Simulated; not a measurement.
**LaH$_{2}$, one cell by several methods**

```
CELL_PARAMETERS angstrom
0.00000 2.82817 2.82817
2.82817 0.00000 2.82817
2.82817 2.82817 0.00000
ATOMIC_POSITIONS crystal
La 0.00000 0.00000 0.00000
H 0.75000 0.75000 0.75000
H 0.25000 0.25000 0.25000
```

Atoms are numbered in the order listed.

Structure from Materials Project entry mp-24153 (possibly hypothetical), not relaxed further.

No spin–orbit coupling, which matters for the heavy atoms here.

All numbers are computed: DFT, r2SCAN, PAW with the program's default frozen-core files, scalar-relativistic; DFT, r2SCAN, all-electron LAPW, scalar-relativistic.

For PAW: a Γ-centred 10×10×10 k mesh, Fermi–Dirac smearing of 0.05 eV, cutoff 500 eV, no spin polarisation; the PAW files were made with PBE, and the program remakes their frozen cores for this functional. LAPW targets a basis error of 1 meV/atom. The runs share mesh, smearing and spin set-up. Plane-wave (PAW) pressures include the program's estimate of the Pulay term.

Stress and pressure are positive in compression.

Levels count from the Fermi level.

PAW results:

| quantity | PAW |
| --- | --- |
| pressure (GPa) | 0.34 |
| highest filled level at X (eV) | -1.639 |
| lowest empty level at X (eV) | 2.084 |
| highest filled level at Γ (eV) | -2.696 |
| lowest empty level at Γ (eV) | 1.141 |
| highest filled level at L (eV) | -2.944 |
| lowest empty level at L (eV) | 1.183 |

What does all-electron LAPW give for the same quantities?


| quantity | LAPW |
| --- | --- |
| pressure (GPa) | 0.37 |
| highest filled level at X (eV) | -1.641 |
| lowest empty level at X (eV) | 2.125 |
| highest filled level at Γ (eV) | -2.694 |
| lowest empty level at Γ (eV) | 1.139 |
| highest filled level at L (eV) | -2.943 |
| lowest empty level at L (eV) | 1.180 |

Time and hardware: of two timed runs behind this (inputs of 3 atoms), the shorter needed 17 s of wall time and the longer 20 s, on one thread of Arm Neoverse V1. Launch command: `dft run input.yaml --threads 1 --pin off --max-ram 4096MiB --backend cpu --events-out ev --progress --plain --runs-dir out`. The hosts were shared, so the times are rough. The program was a development build.
